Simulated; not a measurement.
**One input, then a changed one: B$_{2}$W**

First run: DFT, PBE, PAW with the program's default frozen-core files, scalar-relativistic.

Command: `dft run input.yaml --threads 1 --pin off --max-ram 3072MiB --backend cpu --events-out ev --progress --plain --runs-dir out` It took 1.9 s on 1 thread of AMD EPYC 9R45 96-Core Processor (Zen 5), with other jobs on the host, peak memory 0.42 GiB.

```yaml
crystal:
  lattice:
    - [2.3142544858, 0.0, 0.0]
    - [-1.1571272429, 2.0042031755, 0.0]
    - [0.0, 0.0, 2.3372437688]
  atoms:
    - { symbol: B, position: [0.3333333333, 0.6666666667, 0.5] }
    - { symbol: B, position: [0.6666666667, 0.3333333333, 0.5] }
    - { symbol: W, position: [0.0, 0.0, 0.0] }
kpoints:
  mp_grid: { grid: [14, 14, 12] }
  band_path:
    path:
      - [0.0, 0.0, 0.0]
      - [0.5, 0.0, 0.0]
      - [0.3333333333, 0.3333333333, 0.0]
      - [0.0, 0.0, 0.0]
      - [0.0, 0.0, 0.5]
      - [0.5, 0.0, 0.5]
      - [0.3333333333, 0.3333333333, 0.5]
      - [0.0, 0.0, 0.5]
      - [0.5, 0.0, 0.5]
    npoints: 6
scf:
  occupations: { method: fermi_dirac, width: 0.05 }
hamiltonian:
  xc: pbe
  pseudopotentials: { kind: paw }
output:
  forces: true
  stress: true
  eigenvalues: true
  efg: { contact_densities: true }
  populations: true
  write_density: true
  write_potential: true
  elf: true
  volumetric_format: npy
```

The base volume is that of a database entry, so it needn't be at zero pressure; the structure needn't be the stable phase, at rest or compressed.

This run: volume at 0.45 of the series' base cell.

It converges in 8 SCF iterations at a pressure of 1718 GPa, cutoff 420 eV.

A second run of a changed input logged this at its end:

```
Error: inconsistent input (basis.ecutwfc, kpoints): the smallest per-k basis holds n_pw = 1 plane waves (k-point 0, counted from 0 among those solved) but the deck needs at least 11 band(s) per channel, and no run solves more bands than the smallest per-k basis has plane waves; raise basis.ecutwfc until the smallest per-k basis, which caps the automatic band count, holds at least 11 plane waves
```

What was wrong with the input?

The fault: a cutoff far too low, by this change (others could give a like log):
```diff
   occupations: { method: fermi_dirac, width: 0.05 }
+  max_iter: 60
 hamiltonian:
   populations: true
-  write_density: true
-  write_potential: true
-  elf: true
-  volumetric_format: npy
+basis:
+  ecutwfc: "20 eV"
```
